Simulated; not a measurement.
Runs of the program on LaTe. It takes space group Fm-3m (No. 225, cubic). The conventional cell has a = 6.436 Å, b = 6.436 Å, c = 6.436 Å, α = 90.00°, β = 90.00°, γ = 90.00°. La (site symmetry m-3m) has 6 Te at 3.22 Å as nearest neighbours. Te (site symmetry m-3m) has 6 La at 3.22 Å as nearest neighbours.

| task | level | potentials or basis | spin | U | fixed moment (μB) | cell | k mesh | cutoff (eV) | smearing | search for lower states | start of the occupations | double counting | hubbard projectors | moments locked | basis error allowed | other keys | mesh quality | gap on the mesh (eV) | pressure (GPa) | moment (μB) |
| --- | --- | --- | --- | --- | --- | --- | --- | --- | --- | --- | --- | --- | --- | --- | --- | --- | --- | --- | --- | --- |
| density of states | RPBE | all-electron LAPW, scalar-relativistic | collinear, random start | - | 1.0 | volume scaled by 1.04 | 7 × 7 × 7 | 172 | fermi-dirac 0.025 eV | off | - | - | - | - | 0.0005 eV/atom | - | not flagged | - | 1.9 | - |
| band structure | Slater exchange only | all-electron LAPW, non-relativistic | collinear, ferromagnetic start | - | - | as given | 7 × 7 × 7 | 174 | fermi-dirac 0.05 eV | off | - | - | - | - | 0.0005 eV/atom | - | not flagged | - | 3.3 | 0.00 |
| band structure | r2SCAN+U | all-electron LAPW, scalar-relativistic | collinear, random start, moments held on the sites | La f U = 6 eV | - | cell strained at random | 5 × 5 × 5 | 320 | cold 0.05 eV | off | random | fll | ortho-atomic | each atom's moment, at its start value | 0.002 eV/atom | basis.ecutwfc = 320 | coarse | - | - | 0.21 |
| atomic charges | PBEsol+U | all-electron LAPW, inner shells corrected to Dirac's equation | collinear, ferromagnetic start | La f U = 4 eV | - | as given | 7 × 7 × 7 | 310 | gaussian 0.1 eV | - | auto | amf | ortho-atomic | - | 0.001 eV/atom | hamiltonian.pseudopotentials.lapw.muffin_tin_radii = 1.287 | not flagged | none | -1.2 | 0.00 |
| relaxation of cell and atoms | PBE+D4+U | all-electron LAPW, scalar-relativistic | off | La f U = 8 eV | - | relaxed from: atoms moved at random, drawn with an rms of 0.02 Å | 5 × 5 × 5 | - | fermi-dirac 0.05 eV | - | auto | fll | atomic | - | 0.001 eV/atom | - | coarse | none | 0.0 | - |
| single point | PBE | all-electron LAPW, scalar-relativistic | off | - | - | as given | 3 × 3 × 3 | 143 | fermi-dirac 0.03 eV | - | - | - | - | - | 0.003 eV/atom | - | coarse | none | (a) | - |

Q: Fill in the values left out.

A: (a) 1.8.

Caveats: some runs use coarse meshes; the k mesh is thin for a metal, which can move the energy by tens of meV per atom (some runs); U is the effective U less J, on atomic orbitals that reach past the spheres (some runs); the U is typed as a test and isn't derived for this compound (some runs); spin-orbit coupling is left out, which moves the levels of the heavy elements (some runs); the starting moments weren't kept (some runs); the total moment is fixed, so each spin has its own Fermi level (some runs); relativity is left out, which matters for the heavier elements (some runs).

A k mesh can miss the band edges, and the runs leave out spin-orbit coupling on La, Te.

A gap of «none» marks a metal or a gap under the smearing width.

Timing: 6 timed runs behind this (inputs of 2 atoms) took 1.4 s to 3.2 min of wall time each (median 22 s), on 2 threads of Arm Neoverse V1 or Intel Xeon Platinum 8259CL (Skylake/Cascade Lake). For example: PBE single point, 1.4 s; PBE+D4+U cell relaxation, 55 s; r2SCAN+U band structure, 3.2 min. Launch command: `dft run input.yaml --threads 2 --pin off --max-ram 6144MiB --backend cpu --events-out ev --progress --plain --runs-dir out`. Each time covers all that its run computed. The hosts were shared, so the times are rough. The program was a development build.
